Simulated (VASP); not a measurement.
CuPd under changes of volume

One of the cells (14.240 Å³/atom); the others are scaled copies at fixed shape and fractional positions:

```
Pd Cu
1.0
     1.52738   -2.21152    0.00000
     1.52738    2.21152    0.00000
     0.00000    0.00000    4.21573
Pd Cu
1 1
Cartesian
  1.5274 0.0000 2.1079
  0.0000 0.0000 0.0000
```

The cell comes from a database or a generator and needn't be the stable form of this composition.

| Property | Result |
| --- | --- |
| Program | VASP 6.6.1 |
| Functional | PBEsol |
| Potentials or basis | VASP PAW PBE potentials, release 64 (Pd, Cu) |
| Cutoff | 520 eV |
| k mesh | 11 × 11 × 7 |
| Occupations | fermi-dirac, width 0.05 eV |
| Spin | no spin polarisation |

```csv
volume (Å³/atom),energy over the lowest point (meV/atom),pressure (GPa)
13.123,0.00,1.6
13.402,0.44,-2.2
13.682,6.97,-5.4
14.240,35.38,-10.9
14.519,56.01,-13.1
14.798,?,?
```

What does the run at 14.798 Å³/atom give?

Energy over the lowest point 80.21 meV/atom; pressure -15.1 GPa.

Worked out: A Birch-Murnaghan fit of order 3 (a polynomial in V^(-2/3)) to the other rows has its minimum at 13.24 Å³/atom with B0 = V·E''(V) = 178 GPa and B' = 5.2 at fixed shape and positions, which overstates the stiffness. It gives 80.23 meV/atom at 14.798 Å³/atom, against the run's 80.21, and -dE/dV = -14.9 GPa, against -15.1.

Energies are extrapolated to zero smearing.

Caveats: the PAW data sets were made with another functional, which shifts forces and pressure a little.

Time and hardware: 6 timed runs behind this (PBEsol equation of state; inputs of 2 atoms) needed 52 to 70 s of wall time each (median 60 s), on one MPI rank of Intel Xeon Platinum 8488C (Sapphire Rapids). Launch command: `mpirun -np 1 vasp_std > vasp.out`. The hosts were shared, so the times are rough.
